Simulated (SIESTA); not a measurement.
# TaCuN2 under changes of volume

One of the cells (12.377 Å³/atom); the others are scaled copies at fixed shape and fractional positions:

```
CELL_PARAMETERS angstrom
1.56800 0.90529 5.81267
-1.56800 0.90529 5.81267
0.00000 -1.81057 5.81267
ATOMIC_POSITIONS crystal
Ta 0.50000 0.50000 0.50000
Cu 0.00000 0.00000 0.00000
N 0.88100 0.88100 0.88100
N 0.11900 0.11900 0.11900
```

* Program: SIESTA 5.4.2
* Functional: PBEsol
* Potentials or basis: PseudoDojo 0.4 standard (PBEsol files)
* Basis: DZP (energy shift 0.003 Ry; two zetas on semicore shells)
* Grid cutoff: 800 Ry
* Energy shift: 0.003 Ry
* k mesh: 10 × 10 × 10
* Occupations: fermi-dirac, width 0.05 eV
* Spin: no spin polarisation

```csv
volume (Å³/atom),energy over the lowest point (meV/atom),pressure (GPa),gap on the mesh (eV),largest force (eV/Å)
11.634,220.34,42.4,0.72,8.445
11.881,?,?,?,?
12.129,110.88,28.9,0.77,7.442
12.377,70.89,23.0,0.78,6.974
12.624,39.61,17.6,0.79,6.535
12.872,16.22,12.8,0.80,6.124
13.119,0.00,8.3,0.80,5.731
```

What does the run at 11.881 Å³/atom give?

Energy over the lowest point 160.40 meV/atom; pressure 35.3 GPa; gap on the mesh 0.74 eV; largest force 7.933 eV/Å.

Worked out: A Birch-Murnaghan fit of order 3 (a polynomial in V^(-2/3)) to the other rows has no minimum within the range. It gives 160.48 meV/atom at 11.881 Å³/atom, against the run's 160.40, and -dE/dV = 35.3 GPa, against 35.3. A parabola through the other rows of the gap, of slope 1.1 eV per unit of ln V there, gives 0.75 eV, against the run's 0.74.

Energies are extrapolated to zero smearing.

Caveats: short orbitals over semicore shells can move pressures by several GPa; spin-orbit coupling is left out, which moves the levels of the heavy elements; the basis of atomic orbitals isn't converged, which shifts pressures, moduli and gaps; forces of over 1 eV/Å show positions far from the minimum, so gaps and moduli don't describe the material at rest.

A mesh can miss the band edges.

Timing: 7 timed runs behind this (PBEsol single point; inputs of 4 atoms) took 4.6 to 5.7 min of wall time each (median 5.2 min), on one thread of Intel Xeon 6975P-C (Granite Rapids). Launch command of the longest: `siesta TaCuN2.fdf > TaCuN2.out 2>&1`. The hosts were shared, so the times are rough.
